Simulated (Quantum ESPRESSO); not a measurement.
Runs of Quantum ESPRESSO 7.5 on SnSb (Stistaite). It takes space group R-3m (No. 166, trigonal). Conventional cell: a = 4.307 Å, b = 4.307 Å, c = 10.721 Å, α = 90.00°, β = 90.00°, γ = 120.00°. Around Sb (site symmetry -3m) lie 6 Sn at 3.06 Å. Sn (site symmetry -3m) is surrounded by 6 Sb at 3.06 Å. 

| task | level | potentials or basis | cell | k mesh | cutoff (eV) | form of the LDA correlation | most ionic steps | forc conv thr | etot conv thr | ion dynamics | mesh quality | gap on the mesh (eV) | pressure (GPa) |
| --- | --- | --- | --- | --- | --- | --- | --- | --- | --- | --- | --- | --- | --- |
| relaxation of cell and atoms | LDA | PseudoDojo 0.4.1 SR LDA standard | relaxed to 0.3 kbar | 8 × 8 × 8 | 1143 | PW92 | 40 | 0.0004 Ry/bohr | 1e-05 Ry | bfgs | not flagged | none | 0.0 |
| band structure | PBE | PseudoDojo 0.4.1 SR PBE standard | as given | 8 × 8 × 8 | 1088 | - | - | - | - | - | not flagged | none | (a) |
| band structure | LDA | PseudoDojo 0.4.1 SR LDA standard | as given | 8 × 8 × 8 | 1143 | PW92 | - | - | - | - | not flagged | none | -2.3 |
| single point | PBE | PseudoDojo 0.4.1 SR PBE standard | volume scaled by 0.88 | 4 × 4 × 4 | 1088 | - | - | - | - | - | coarse | none | 11.7 |
| band structure | PBEsol | PseudoDojo 0.4.1 SR PBEsol standard | as given | 8 × 8 × 8 | 1088 | - | - | - | - | - | not flagged | none | -1.0 |

Alike in all rows: no spin polarisation; smearing fermi-dirac 0.05 eV.

Question: Estimate the missing entries.

Answer: (a) 1.8.

Caveats: some runs use coarse meshes; spin-orbit coupling is left out, which moves the levels of the heavy elements (some runs).

A k mesh can miss the band edges, and the runs leave out spin-orbit coupling on Sb, Sn.

A gap of «none» marks a metal or a gap under the smearing width.

Wall time of the runs with 2 atoms in the input: PBE single point, 12 s on 2 MPI ranks; PBEsol band structure, 2.8 min on one thread; LDA band structure, 2.8 min on one thread; PBE band structure, 3.2 min on one thread; LDA cell relaxation, 14 min on one thread. They ran on Arm Neoverse V1. Launch command of the longest: `OMP_NUM_THREADS=1 pw.x -in pw.in > pw.out`. The times give a sense of scale, and aren't a controlled comparison. The hosts were shared with other jobs, which can slow a run.
